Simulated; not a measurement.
# B2W: strong compression

How does B2W answer strong compression? Methods of the runs shown: PAW. Its runs: volume scaled by 1 (PAW); volume scaled by 0.85 (PAW); volume scaled by 0.75 (PAW); volume scaled by 0.45 (PAW).

Program: an electronic-structure code. Level of theory: DFT, PBE, PAW with the program's default frozen-core files, scalar-relativistic. These are calculated values, not measurements.

2 further runs of the same task are left out: 2 that didn't finish.

### 1 The starting structure

Symmetry: P6/mmm, No. 191, hexagonal system. The conventional cell has a = 3.020 Å, b = 3.020 Å, c = 3.050 Å, α = 90.00°, β = 90.00°, γ = 120.00°. B (site symmetry -6m2) has 3 B at 1.74 Å and 6 W at 2.32 Å as nearest neighbours. Around W (site symmetry 6/mmm) lie 12 B at 2.32 Å.

Coordinates:

```cif
data_structure
_symmetry_space_group_name_H-M 'P 1'
_symmetry_Int_Tables_number 1
_cell_length_a 3.0200
_cell_length_b 3.0200
_cell_length_c 3.0500
_cell_angle_alpha 90.000
_cell_angle_beta 90.000
_cell_angle_gamma 120.000
_cell_volume 24.09
loop_
_atom_site_label
_atom_site_type_symbol
_atom_site_fract_x
_atom_site_fract_y
_atom_site_fract_z
_atom_site_occupancy
B1 B 0.33333 0.66667 0.50000 1
B2 B 0.66667 0.33333 0.50000 1
W1 W 0.00000 0.00000 0.00000 1
```

Whether this phase is the stable one at these pressures isn't tested.

Atoms are numbered in the order of the input: B1, B2, W3.

### 2 Volume scaled by 1, PAW

Input file input.yaml:

```yaml
crystal:
  lattice:
    - [3.02, 0.0, 0.0]
    - [-1.51, 2.6153967194, 0.0]
    - [0.0, 0.0, 3.05]
  atoms:
    - { symbol: B, position: [0.3333333333, 0.6666666667, 0.5] }
    - { symbol: B, position: [0.6666666667, 0.3333333333, 0.5] }
    - { symbol: W, position: [0.0, 0.0, 0.0] }
kpoints:
  mp_grid: { grid: [14, 14, 12] }
  band_path:
    path:
      - [0.0, 0.0, 0.0]
      - [0.5, 0.0, 0.0]
      - [0.3333333333, 0.3333333333, 0.0]
      - [0.0, 0.0, 0.0]
      - [0.0, 0.0, 0.5]
      - [0.5, 0.0, 0.5]
      - [0.3333333333, 0.3333333333, 0.5]
      - [0.0, 0.0, 0.5]
      - [0.5, 0.0, 0.5]
    npoints: 6
scf:
  occupations: { method: fermi_dirac, width: 0.05 }
hamiltonian:
  xc: pbe
  pseudopotentials: { kind: paw }
output:
  forces: true
  stress: true
  eigenvalues: true
  efg: { contact_densities: true }
  populations: true
```

Run with:

```bash
> dft run input.yaml --threads 1 --pin off --max-ram 3072MiB --backend cpu --events-out ev --progress --plain --runs-dir out
```

The log of the run, shortened:

```text
W: output.efg is read without spin–orbit coupling, which moves field gradients at and beside such atoms by some per cent and up to a factor of two; PAW files take it under magnetization.noncollinear and magnetization.spin_orbit
[...]
Pseudopotentials: kind: paw
Pseudopotential: B, paw, valence charge 3, recommended cutoff 420 eV (normal)
Pseudopotential: W, paw, valence charge 14, recommended cutoff 420 eV (normal)
Functional definition: PBE
[...]
Crystal: 3 atoms, lattice volume = 24.090 Å³
Basis set: ecut = 420 eV, 467 PW (Γ), exchange–correlation on 48×48×48 points (8 copies of the dense FFT grid, shifted against one another)
Bands: 14, of which v1, the nominal top of the filled ones, is band 10 counted from 1 (9 counted from 0)
Symmetry: 24 space group operations
Space group: P6/mmm (ITA 191), of the structure as read, at distance tolerance 2.9e-5 Å
k-points: 168 of 2352
[...]
SCF iter   1: F=—  HF=-10696.559094 eV  |F-HF|=—  |Δ(HF+E_count)|=         —  Δρ=3.49e-3  dr2=2.40e-3  ethr=1.77e-3  ⟨swp⟩=5.8  Hψ=13317  notcnv=0
[...]
SCF iter   6: F=-10696.559050 eV  HF=-10696.559050 eV  |F-HF|=2.73e-10  |Δ(HF+E_count)|=   5.75e-9  Δρ=1.45e-6  dr2=4.27e-10  ethr=5.39e-11  ⟨swp⟩=1.9  Hψ=7844  notcnv=0
[...]
NSCF: frozen V_eff on 49 k-points
SCF converged after 6 iterations
Free energy (F): -10696.559050 eV
[...]
E sigma→0 (E₀):  -10696.553444 eV
Entropy (-TS):   -0.011213 eV (-3.738 meV/atom)
Fermi energy:    22.911873 eV
[...]
--- Forces (eV/Å), atoms counted from 1 ---
  atom   1  B      0.00000000    -0.00000000    -0.00000000
  atom   2  B     -0.00000000     0.00000000     0.00000000
  atom   3  W      0.00000000     0.00000000     0.00000000
[...]
--- Stress (GPa, compression-positive) ---
       31.687661       0.000000      -0.000000
       -0.000000      31.687661      -0.000000
       -0.000000      -0.000000      49.363733
  P = ⅓ Tr σ = 37.5797 GPa (375.797 kbar)
--- PAW observables at the nuclei: V_zz in 10²¹ V/m², potentials from the cell's mean, atoms counted from 1 ---
  atom   1  B  V_zz =    +0.055383   η = 0.0000   by run symmetry: allowed
            electrostatic potential = -341.656967 V   contact ρ = 485.786342 e/Å³
  atom   2  B  V_zz =    +0.055383   η = 0.0000   by run symmetry: allowed
            electrostatic potential = -341.656967 V   contact ρ = 485.786342 e/Å³
  atom   3  W  V_zz =    +3.006844   η = 0.0000   by run symmetry: allowed
            electrostatic potential = -14818.987080 V   contact ρ = 8821924.168317 e/Å³
--- Band table (eV; the first three rows and the last of 168) ---
  k-point 0: bands = ["-52.1937", "-16.5733", "-16.3083", "-16.3083", "6.1131", "16.6062", "16.6062", "16.7095", "19.1499", "23.2954", "23.2954", "26.2613", "26.2613", "26.3753"]
[...]
--- Löwdin populations: 3 sites ---
  site symbol       q [e]
     0      B      3.3548
     1      B      3.3548
     2      W     13.2248
  spilling = 0.003281 (of n_electrons = 20.000000)
```

Wall time 2.1 s (1 thread of AMD EPYC 9R45 (Zen 5), shared host); peak memory 0.47 GiB.

This run gives: pressure 37.58 GPa; no gap; Vzz B1 0.06 (η = 0.00), W3 3.01 (η = 0.00) (10²¹ V/m²).

At the corners of the path (eV, zero at the Fermi level):

```tsv
point	band 7	band 8	band 9	band 10	band 11	band 12	band 13
Γ	-6.31	-6.20	-3.76	0.38	0.38	3.35	3.35
M	-6.45	-6.42	-5.54	-0.64	1.43	1.47	2.31
K	-10.80	-4.92	-4.92	-0.99	-0.99	-0.53	7.74
Γ	-6.31	-6.20	-3.76	0.38	0.38	3.35	3.35
A	-3.72	-3.72	-3.00	-3.00	-2.70	-2.70	0.79
L	-8.20	-8.05	-5.11	2.07	2.13	3.19	5.18
H	-7.45	-6.22	-6.22	1.78	3.57	4.93	4.93
A	-3.72	-3.72	-3.00	-3.00	-2.70	-2.70	0.79
L	-8.20	-8.05	-5.11	2.07	2.13	3.19	5.18
```

### 3 Volume scaled by 0.85, PAW

input.yaml: that of step 2 with these lines changed.

```diff
@@ -2,5 +2,5 @@
   lattice:
-    - [3.02, 0.0, 0.0]
-    - [-1.51, 2.6153967194, 0.0]
-    - [0.0, 0.0, 3.05]
+    - [2.8607500763, 0.0, 0.0]
+    - [-1.4303750382, 2.4774822399, 0.0]
+    - [0.0, 0.0, 2.8891681234]
   atoms:
@@ -34 +34,5 @@
   populations: true
+  write_density: true
+  write_potential: true
+  elf: true
+  volumetric_format: npy
```

Run with:

```bash
> dft run input.yaml --threads 1 --pin off --max-ram 3072MiB --backend cpu --events-out ev --progress --plain --runs-dir out
```

The log of the run, shortened:

```text
W: output.efg is read without spin–orbit coupling, which moves field gradients at and beside such atoms by some per cent and up to a factor of two; PAW files take it under magnetization.noncollinear and magnetization.spin_orbit
[...]
[... 4 set-up lines as earlier in the session ...]
[...]
Crystal: 3 atoms, lattice volume = 20.477 Å³
Basis set: ecut = 420 eV, 405 PW (Γ), exchange–correlation on 40×40×40 points (8 copies of the dense FFT grid, shifted against one another)
Bands: 14, of which v1, the nominal top of the filled ones, is band 10 counted from 1 (9 counted from 0)
[... 1 set-up line as earlier in the session ...]
Space group: P6/mmm (ITA 191), of the structure as read, at distance tolerance 2.7e-5 Å
k-points: 168 of 2352
[...]
  P = ⅓ Tr σ = 142.1204 GPa (1421.204 kbar)
--- PAW observables at the nuclei: V_zz in 10²¹ V/m², potentials from the cell's mean, atoms counted from 1 ---
  atom   1  B  V_zz =    +0.037168   η = 0.0000   by run symmetry: allowed
            electrostatic potential = -347.261143 V   contact ρ = 486.271928 e/Å³
  atom   2  B  V_zz =    +0.037168   η = 0.0000   by run symmetry: allowed
            electrostatic potential = -347.261143 V   contact ρ = 486.271928 e/Å³
  atom   3  W  V_zz =    +3.428976   η = 0.0000   by run symmetry: allowed
            electrostatic potential = -14824.673150 V   contact ρ = 8821971.027875 e/Å³
--- Band table (eV; the first three rows and the last of 168) ---
  k-point 0: bands = ["-48.0119", "-12.5100", "-12.0852", "-12.0852", "8.8243", "19.5941", "19.6608", "19.6608", "23.0026", "27.7201", "27.7201", "30.8953", "30.8953", "31.1017"]
[...]
--- Löwdin populations: 3 sites ---
  site symbol       q [e]
     0      B      3.3250
     1      B      3.3250
     2      W     13.2785
  spilling = 0.003570 (of n_electrons = 20.000000)
```

Run time: 2.1 s. Hardware: 1 thread of AMD EPYC 9R45 (Zen 5), shared host; peak memory 0.46 GiB.

In short: pressure 142.12 GPa; no gap; Vzz B1 0.04 (η = 0.00), W3 3.43 (η = 0.00) (10²¹ V/m²).

Density in a lattice plane of the grid's cell (edges 2.86 and 2.86 Å, at 0.500 of the third edge), which holds B.

Ten even steps from ' ' (0.36 e/Å³) to '@' (0.97 e/Å³):
```
      ....::--++**%%@@@@@@@@##**==--::....      
    ....::--++**%%@@@@@@@@%%##**==--::....      
....::::--++**##%%%%@@@@%%%%##++==--::....      
..::--==++**################**++==--::..........
----==++**##**++----==**####**++==----::::::::::
==++**######++--  ..--**##%%##**++==----------==
**##%%%%%%**--..  ::==##%%%%##****++++======++++
##%%@@@@%%**--::::++##@@@@@@%%####**********####
@@@@@@@@%%##++++**%%@@@@@@@@@@%%%%########%%%%%%
@@@@@@@@%%######%%@@@@@@@@@@@@@@%%######%%@@@@@@
@@%%%%%%########%%%%@@@@@@@@@@%%**++++##%%@@@@@@
######**********####%%@@@@@@##++::::--**%%@@@@%%
**++++======++++****##%%%%##==::  ..--**%%%%%%##
====----------==++**##%%##**--..  --++######**++
--::::::::::----==++**####**==----++**##**++==--
............::--==++**################**++==--::
..      ....::--==++##%%%%@@@@%%%%##**++--::::..
        ....::--==**##%%@@@@@@@@%%**++--::....  
        ....::--==**##@@@@@@@@%%**++--::....    
        ..::--==++##%%@@@@@@%%##++==--::..      
```
Columns run along the first of these edges and rows up along the second, over one cell in 24 and 20 even steps from the bottom left corner. Atoms in the plane (fractional): B at (0.33, 0.67), B at (0.67, 0.33).

ELF in the same plane.

Ten even steps from ' ' (0.01) to '@' (0.80):
```
--------==++**##%%%%@@@@@@@@%%%%##**++==--------
----====++****########%%%%%%####****++==--------
--====++********++++++++**********++++====------
==++++******++--::::::::--==********++==========
******##**==::..      ..--++**####****++++++++++
########++--..        ..--**########************
%%%%%%##==::        ..--++##%%%%%%####******####
@@@@%%**==..      ..--++##@@@@@@%%##******##%%%%
@@@@%%**==::....::==**%%@@@@@@%%##**++++**##%%@@
@@@@%%##++------==**%%@@@@@@%%**==------++##%%@@
@@@@%%##**++++**##%%@@@@@@%%**==::....::==**%%@@
@@%%%%##******##%%@@@@@@##++--..      ..==**%%@@
%%####******####%%%%%%##++--..        ::==##%%%%
##************########**--..        ..--++######
**++++++++++****####**++--..      ..::==**##****
============++********==--::::::::--++******++++
--------====++++**********++++++++********++====
----------==++****####%%%%%%########****++====--
----------==++**##%%%%@@@@@@@@%%%%##**++==------
::------====**##%%%%@@@@@@@@@@%%%%##**====------
```
Columns run along the first of these edges and rows up along the second, over one cell in 24 and 20 even steps from the bottom left corner. Atoms in the plane (fractional): B at (0.33, 0.67), B at (0.67, 0.33).

Both are smooth fields of the valence electrons: close to the nuclei they are not physical.

Outside the cores ELF peaks at 0.80 on the B–B line, 0.8 Å from B.

### 4 Volume scaled by 0.75, PAW

input.yaml: that of step 3 with these lines changed.

```diff
@@ -2,5 +2,5 @@
   lattice:
-    - [2.8607500763, 0.0, 0.0]
-    - [-1.4303750382, 2.4774822399, 0.0]
-    - [0.0, 0.0, 2.8891681234]
+    - [2.7438520952, 0.0, 0.0]
+    - [-1.3719260476, 2.3762456186, 0.0]
+    - [0.0, 0.0, 2.7711089041]
   atoms:
@@ -34,5 +34 @@
   populations: true
-  write_density: true
-  write_potential: true
-  elf: true
-  volumetric_format: npy
```

Run with:

```bash
> dft run input.yaml --threads 1 --pin off --max-ram 3072MiB --backend cpu --events-out ev --progress --plain --runs-dir out
```

The log of the run, shortened:

```text
W: output.efg is read without spin–orbit coupling, which moves field gradients at and beside such atoms by some per cent and up to a factor of two; PAW files take it under magnetization.noncollinear and magnetization.spin_orbit
[...]
[... 4 set-up lines as earlier in the session ...]
[...]
Crystal: 3 atoms, lattice volume = 18.068 Å³
Basis set: ecut = 420 eV, 363 PW (Γ), exchange–correlation on 40×40×40 points (8 copies of the dense FFT grid, shifted against one another)
Bands: 14, of which v1, the nominal top of the filled ones, is band 10 counted from 1 (9 counted from 0)
[... 1 set-up line as earlier in the session ...]
Space group: P6/mmm (ITA 191), of the structure as read, at distance tolerance 2.6e-5 Å
k-points: 168 of 2352
[...]
  P = ⅓ Tr σ = 271.0997 GPa (2710.997 kbar)
--- PAW observables at the nuclei: V_zz in 10²¹ V/m², potentials from the cell's mean, atoms counted from 1 ---
  atom   1  B  V_zz =    +0.025818   η = 0.0000   by run symmetry: allowed
            electrostatic potential = -352.044633 V   contact ρ = 486.828495 e/Å³
  atom   2  B  V_zz =    +0.025818   η = 0.0000   by run symmetry: allowed
            electrostatic potential = -352.044633 V   contact ρ = 486.828495 e/Å³
  atom   3  W  V_zz =    +3.560385   η = 0.0000   by run symmetry: allowed
            electrostatic potential = -14829.659076 V   contact ρ = 8822016.219448 e/Å³
--- Band table (eV; the first three rows and the last of 168) ---
  k-point 0: bands = ["-44.4923", "-9.0819", "-8.4793", "-8.4793", "11.3315", "22.0522", "22.2749", "22.2749", "26.4162", "31.5504", "31.5504", "34.8125", "34.8125", "35.2379"]
[...]
--- Löwdin populations: 3 sites ---
  site symbol       q [e]
     0      B      3.2980
     1      B      3.2980
     2      W     13.3268
  spilling = 0.003860 (of n_electrons = 20.000000)
```

It took 2 s on 1 thread of AMD EPYC 9R45 (Zen 5), shared host; peak memory 0.46 GiB.

In short: pressure 271.10 GPa; no gap; Vzz B1 0.03 (η = 0.00), W3 3.56 (η = 0.00) (10²¹ V/m²).

[end of part 1 of 2]
